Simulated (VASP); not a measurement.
A run of VASP 6.6.1:

The input INCAR:

```
SYSTEM = ZrN
  PREC = Accurate
  ENCUT = 520
  EDIFF = 1E-6
  ISMEAR = 0
  SIGMA = 0.15
  LREAL = .False.
  LASPH = .True.
  NELM = 80
  ALGO = Fast
  ISIF = 2
  LWAVE = .False.
  LCHARG = .True.
  GGA = PE
  LELF = .True.
  LVHAR = .True.
  NBANDS = 16
```

KPOINTS

```
Automatic mesh
0
Gamma
  18 18 18
  0 0 0
```

POSCAR

```
ZrN
1.0
    0.0000000000      2.2842300000      2.2842300000
    2.2842300000      0.0000000000      2.2842300000
    2.2842300000      2.2842300000      0.0000000000
Zr N
1 1
Direct
    0.0000000000      0.0000000000      0.0000000000
    0.5547230358      0.4452769642      0.4452769642
```

Potentials or basis: VASP PAW PBE potentials, release 64 (Zr_sv, N).

The run is started by

```console
$ cat potpaw_PBE.64/Zr_sv/POTCAR potpaw_PBE.64/N/POTCAR > POTCAR
$ mpirun -np 1 vasp_std > vasp.out
```

Hardware: 1 thread of Intel(R) Xeon(R) 6975P-C (Granite Rapids), with other jobs on the host.

Task: How long does it take, and how much memory?

Result: Run time: 66 s on 1 thread of Intel(R) Xeon(R) 6975P-C (Granite Rapids) (shared host), peak memory 0.28 GiB. Counts: scf iterations 17, k points 480.
